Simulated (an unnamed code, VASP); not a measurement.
SnTe in VASP and in the unnamed code

INCAR

```
SYSTEM = SnTe
  PREC = Accurate
  ENCUT = 520
  EDIFF = 1E-7
  ISMEAR = 0
  SIGMA = 0.05
  LREAL = .FALSE.
  LASPH = .TRUE.
  NELM = 100
  ALGO = Fast
  ISIF = 2
  LWAVE = .FALSE.
  LCHARG = .FALSE.
  GGA = PE
  NBANDS = 17
```

Contents of KPOINTS:

```
Automatic mesh
0
G
  8 8 8
  0 0 0
```

The input POSCAR:

```
SnTe
1.0
    0.0350642277      3.7317221649      3.6328850989
    3.7974811336     -0.0117362245      3.6796855511
    3.7472500927      3.7282915762      0.0384948164
Sn Te
1 1
Direct
    0.0077814633      0.0000803069      0.0056768682
    0.7422185367      0.7499196931      0.7443231318
```

Input for the unnamed code:

```yaml
crystal:
  lattice:
    - [0.0350642277, 3.7317221649, 3.6328850989]
    - [3.7974811336, -0.0117362245, 3.6796855511]
    - [3.7472500927, 3.7282915762, 0.0384948164]
  atoms:
    - { symbol: Sn, position: [0.0077814633, 8.03069e-05, 0.0056768682] }
    - { symbol: Te, position: [0.7422185367, 0.7499196931, 0.7443231318] }
basis:
  ecutwfc: 420
kpoints:
  mp_grid: { grid: [8, 8, 8] }
hamiltonian:
  xc: pbe
scf:
  occupations: { method: gaussian, width: 0.05 }
output:
  forces: true
  stress: true
  eigenvalues: true
```

Change from the starting cell: all atoms moved at random, cell strained at random.

Alike in both runs: task single point; functional PBE; k mesh 8 × 8 × 8; occupations gaussian, width 0.05 eV; no spin polarisation.

```csv
,VASP,unnamed code
version,VASP 6.6.1,unnamed code
potentials or method,"VASP PAW PBE potentials, release 64 (Sn_d, Te)","scalar-relativistic, plane waves, PAW"
plane-wave cutoff (eV),520,420
valence electrons in the cell,20,30
```

|  | VASP | unnamed code | unnamed code less VASP |
| --- | --- | --- | --- |
| gap on the k mesh at the Fermi level (eV) | 0.21 | 0.21 | +0.002 |
| least direct gap on the mesh (eV) | 0.87 | 0.87 | +0.001 |
| pressure (GPa) | -1.6 | -1.6 | +0.01 |
| largest component of the traceless stress (GPa) | 0.26 | 0.25 | -0.012 |
| rms of the force components (eV/Å) | 0.142 | 0.141 | -0.0010 |

Atom by atom the forces differ by 0.001 eV/Å (rms over components). The two sets of potentials don't hold the same shells in valence.

Caveats: spin-orbit coupling is left out, which moves the levels of the heavy elements. A k mesh can miss the band edges.

Run times:

|  | VASP | unnamed code |
| --- | --- | --- |
| wall time | not given | 84 s |
| run on | 1 core | 1 thread |
| processor | Intel Xeon Platinum 8488C (Sapphire Rapids) | not recorded |
| launch command | `mpirun -np 1 vasp_std > vasp.out` | `dft run input.yaml --threads 1 --pin off --max-ram 1331MiB --backend cpu --events-out ev --progress --plain --runs-dir out` |

Each run was timed once on a shared host, so it is rough. A time includes anything else that the run computed. The unnamed code was a development build.
